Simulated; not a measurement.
**MoS2: a single-point run**

Aim: a sound single-point run of MoS2. The structure is shown as the input types it.

Program: an electronic-structure code. Level of theory: density functional or hybrid calculation with the settings of its input, plane waves (as first typed). These are calculated values, not measurements.

5 further runs of the same task are left out: 1 for a known fault of the program, 4 that didn't finish.

**1. The system as given**

It takes space group R3m (No. 160, trigonal). The conventional cell has a = 3.175 Å, b = 3.175 Å, c = 18.582 Å, α = 90.00°, β = 90.00°, γ = 120.00°. Mo (site symmetry 3m) is surrounded by 6 S at 2.40 Å. Around S (site symmetry 3m) lie 3 Mo at 2.40 Å.

Coordinates:

```cif
data_structure
_symmetry_space_group_name_H-M 'P 1'
_symmetry_Int_Tables_number 1
_cell_length_a 6.4595
_cell_length_b 6.4595
_cell_length_c 6.4595
_cell_angle_alpha 28.455
_cell_angle_beta 28.455
_cell_angle_gamma 28.455
_cell_volume 54.08
loop_
_atom_site_label
_atom_site_type_symbol
_atom_site_fract_x
_atom_site_fract_y
_atom_site_fract_z
_atom_site_occupancy
Mo1 Mo 0.00010 0.00010 0.00010 1
S1 S 0.24979 0.24979 0.24979 1
S2 S 0.41711 0.41711 0.41711 1
```

**2. Running it**

File input.yaml:

```yaml
crystal:
  lattice:
    - [1.5875903418, 0.9165957112, 6.1939280997]
    - [-1.5875903418, 0.9165957112, 6.1939280997]
    - [0.0, -1.8331914224, 6.1939280997]
  atoms:
    - { symbol: Mo, position: [9.65174e-05, 9.65174e-05, 9.65174e-05] }
    - { symbol: S, position: [0.249790678, 0.249790678, 0.249790678] }
    - { symbol: S, position: [0.4171128046, 0.4171128046, 0.4171128046] }
kpoints:
  mp_grid: { grid: [6, 6, 6] }
hamiltonian:
  xc: pbe
scf:
  occupations: { method: fixed }
  n_extra_bands: 4
  convergence: { dr2_threshold: 1.0e-20 }
  max_iter: 53
output:
  forces: true
  stress: true
  eigenvalues: true
```

The run is started by

```
$ dft run input.yaml --threads 4 --pin off --max-ram 3686MiB --backend cpu --events-out ev --progress --plain --runs-dir out
```

Q: Will this input give a usable result? If not, why, and what should change?

This run ends as converged. That alone doesn't make the input a sound one.

In the input, scf.convergence.dr2_threshold is 1.0e-20. What could go wrong: threshold needlessly tight. Once met, so tight a threshold does no harm; it costs cycles.

The test: delete scf.convergence.dr2_threshold (the default then holds).

Time and hardware: of two timed runs behind this (inputs of 3 atoms), the shorter took 0.8 s of wall time and the longer 1.1 s, on 4 threads (processor not recorded). Among them: PBE single point, 0.8 s. The program was a development build.
